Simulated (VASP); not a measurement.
Wanted: an ASE script for a VASP 6.6.1 run.

* Task: relaxation of cell and atoms
* Functional: RPBE
* Potentials or basis: VASP PAW PBE potentials, release 64 (Ti_sv, Al, N_s)
* Cutoff: 480 eV
* k mesh: 7 × 7 × 7
* Occupations: gaussian, width 0.1 eV
* Spin: no spin polarisation
* Optimiser: LBFGS
* Further INCAR settings: ALGO = Fast; EDIFF = 1.00e-06

Ti3AlN:

```
Ti Al N
1.0
     4.11701    0.00000    0.00000
     0.00000    4.11701    0.00000
     0.00000    0.00000    4.11701
Ti Al N
3 1 1
Direct
  0.00000 0.50000 0.50000
  0.50000 0.50000 0.00000
  0.50000 0.00000 0.50000
  0.00000 0.00000 0.00000
  0.50000 0.50000 0.50000
```

The cell comes from a database or a generator and needn't be the stable form of this composition.

One way to write it, as run:

run.py

```python
from ase import Atoms
from ase.calculators.vasp import Vasp
from ase.filters import UnitCellFilter
from ase.optimize import LBFGS

atoms = Atoms(
    ['Ti', 'Ti', 'Ti', 'Al', 'N'],
    cell=[[4.1170085867, 0.0, 0.0], [0.0, 4.1170085867, 0.0], [0.0, 0.0, 4.1170085867]],
    scaled_positions=[[0.0, 0.5, 0.5], [0.5, 0.5, 0.0], [0.5, 0.0, 0.5], [0.0, 0.0, 0.0], [0.5, 0.5, 0.5]],
    pbc=True,
)
calc = Vasp(
    directory='calc',
    xc='rpbe',
    pp='PBE',
    setups={'base': 'minimal', 'Ti': '_sv', 'N': '_s'},
    prec='Accurate',
    encut=480,
    ediff=1e-06,
    ismear=0,
    sigma=0.1,
    lreal=False,
    lasph=True,
    nelm=80,
    algo='Fast',
    isif=2,
    lwave=False,
    lcharg=False,
    kpts=[7, 7, 7],
    gamma=True,
)
atoms.calc = calc
opt = LBFGS(UnitCellFilter(atoms), trajectory='relax.traj')
converged = opt.run(fmax=0.01, steps=40)
print('converged:', converged)

print('energy (eV):', atoms.get_potential_energy())
print('free energy (eV):', atoms.get_potential_energy(force_consistent=True))
print('forces (eV/A):')
print(atoms.get_forces())
print('stress (eV/A^3, Voigt):', atoms.get_stress())
print('Fermi level (eV):', calc.get_fermi_level())
print('cell (A, degrees):', atoms.cell.cellpar())
print('volume (A^3):', atoms.get_volume())
print('scaled positions:')
print(atoms.get_scaled_positions())
```

Potentials or basis: VASP PAW PBE potentials, release 64 (Ti_sv, Al, N_s).

Launch:

```console
$ python run.py
```

Results of the run:

```json
{
 "Relaxed volume": "14.36 Å³/atom",
 "Relaxed cell": "a = 4.156 Å, b = 4.156 Å, c = 4.156 Å, α = 90.00°, β = 90.00°, γ = 90.00°",
 "Space group after relaxing (to 0.05 Å)": "Pm-3m (No. 221)",
 "Energy gained by relaxing": "5.9 meV/atom",
 "Ionic steps": "4",
 "Pressure after relaxing": "0.1 GPa",
 "Band gap on the k mesh": "none (metal or under the smearing width)"
}
```

Caveat: the PAW data sets were made with another functional, which shifts forces and pressure a little.

Run time: 5 min on 1 thread of Intel(R) Xeon(R) 6975P-C (Granite Rapids), on a shared host, peak memory 0.16 GiB.
